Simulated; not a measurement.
# Sb: the effect of target pressure

The system is Sb.

```
Sb
1.0
    -1.87134    1.87134    1.87134
     1.87134   -1.87134    1.87134
     1.87134    1.87134   -1.87134
Sb
1
Direct
  0.00000 0.00000 0.00000
```

This isn't the form of Sb at room conditions, which is rhombohedral.

Alike in all runs:

| Quantity | Value |
| --- | --- |
| Program | unnamed code |
| Task | relaxation of cell and atoms |
| Functional | PBEsol |
| Potentials or basis | all-electron LAPW, scalar-relativistic |
| Basis error allowed | 0.001 eV/atom |
| k mesh | 10 × 10 × 10 |
| Occupations | fermi-dirac, width 0.05 eV |
| Spin | no spin polarisation |

Each run relaxes the cell or the atoms first.

```tsv
target pressure	relaxed volume (Å³/atom)
0 GPa	26.21
5 GPa	?
10 GPa	23.33
20 GPa	21.55
30 GPa	20.27
```

Task: What does the run with target pressure 5 GPa give?

Result: Relaxed volume 24.57 Å³/atom.

Worked out: In Murnaghan's law V^(-B') rises as a straight line in P. The other rows fit best with B' = 3.9, V0 = 26.21 Å³/atom and B0 = 68 GPa, which gives 24.57 Å³/atom at 5 GPa, against the run's 24.57.

Caveats: the volume moved by over 15 % (some runs).

Cost: 5 timed runs behind this (PBEsol cell relaxation) took 1.9 to 4.9 s of wall time each (median 4.2 s), on one thread of AMD EPYC 9R45 (Zen 5). Launch command: `dft run input.yaml --threads 1 --pin off --max-ram 3072MiB --backend cpu --events-out ev --progress --plain --runs-dir out`. The hosts were shared with other jobs. The program was a development build.
